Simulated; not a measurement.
## VPO₅, one structure, two calculations

Cell: a Materials Project structure (computed, not necessarily an observed phase), atoms as given.

Space group C2/m (No. 12); a = 8.7713, b = 6.1975, c = 6.2050 Å, β = 105.16°.

```
site  Wyckoff  site symmetry       x       y       z
   V       4i              m  0.1844  0.0000  0.2207
   P       4i              m  0.2458  0.0000  0.7517
  O5       4i              m  0.3702  0.0000  0.2751
  O7       4i              m  0.1238  0.0000  0.8919
  O9       8j              1  0.3521  0.8009  0.8031
 O13       4i              m  0.8472  0.0000  0.4946
```

One atom of each set is listed; the run and its k-mesh use a cell of 14 atoms with edges of 5.37, 5.37, 6.20 Å.

First run. Computed with an electronic-structure code: DFT, PBE, plane waves and PAW, scalar-relativistic, 420 eV cutoff, Γ-centred 4×4×4 k-points, Fermi–Dirac smearing 0.02 eV.

```tsv
site	V_zz (10²¹ V/m²)	η
V	-1.45	0.55
P	1.48	0.73
O5	-3.32	0.26
O7	8.98	0.65
O9	9.36	0.03
O13	9.63	0.05
```

Second run. The same atoms and settings, except that the functional is r2SCAN and the cutoff is 500 eV.

Task: What does the second run give?

Result: 

```tsv
site	V_zz	η	change of V_zz
V	-1.56	0.71	-0.11
P	1.43	0.79	-0.05
O5	-2.85	0.33	+0.47
O7	9.20	0.67	+0.22
O9	9.60	0.05	+0.24
O13	9.88	0.04	+0.25
```

The largest change of V_zz is on O5, from -3.32 to -2.85. In per cent, |V_zz| changes by +8 on V, -3 on P, -14 to +3 on O (all sites that start above 0.5). Where |V_zz| stays above 0.1, η moves most on V, from 0.55 to 0.71.

For the first run: At this cell the PBE pressure is 6 GPa, so with PBE the cell would grow if it were relaxed. The entry's cell may itself be off. The largest force is 0.8 eV/Å, so the atoms aren't at the calculated equilibrium and relaxing them would move these values.
For the second run: The largest force is 1.3 eV/Å, so the atoms aren't at the calculated equilibrium and relaxing them would move these values.

Of two timed runs behind this (inputs of 14 atoms), the shorter took 23 s of wall time and the longer 44 s, on one thread of Arm Neoverse V2. Launch command: `dft run input.yaml --threads 1 --pin off --max-ram 2560MiB --backend cpu --events-out ev --progress --plain --runs-dir out`. The hosts were shared with other jobs. The program was a development build.
